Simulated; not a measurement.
## Nb: the effect of functional

Nb:

```
CELL_PARAMETERS angstrom
0.00000 2.12901 2.12901
2.12901 0.00000 2.12901
2.12901 2.12901 0.00000
ATOMIC_POSITIONS crystal
Nb 0.00000 0.00000 0.00000
```

This isn't the form of Nb at room conditions, which is bcc.

The cell isn't the ideal one: volume scaled by 1.02.

Alike in all runs:

```yaml
Program: an electronic-structure code
Task: single point
Potentials_or_basis: all-electron LAPW, scalar-relativistic
Basis_error_allowed: 0.001 eV/atom
k_mesh: 11 × 11 × 11
Occupations: fermi-dirac, width 0.05 eV
Spin: no spin polarisation
```

| functional | cutoff | pressure (GPa) |
| --- | --- | --- |
| LDA | 197 eV (chosen from the basis error) | -13.7 |
| PBEsol | 198 eV (chosen from the basis error) | -10.2 |
| r2SCAN | 198 eV (chosen from the basis error) | ? |

Task: What does the run with functional r2SCAN give?

Result: Pressure -5.4 GPa.

Runs at the PBE level aren't shown here.

Wall times: LDA single point, 3.9 s; PBEsol single point, 3.9 s; r2SCAN single point, 5.3 s. They ran on one thread of Arm Neoverse V1. This isn't a like-for-like benchmark. The hosts were shared, so the times are rough. The program was a development build.
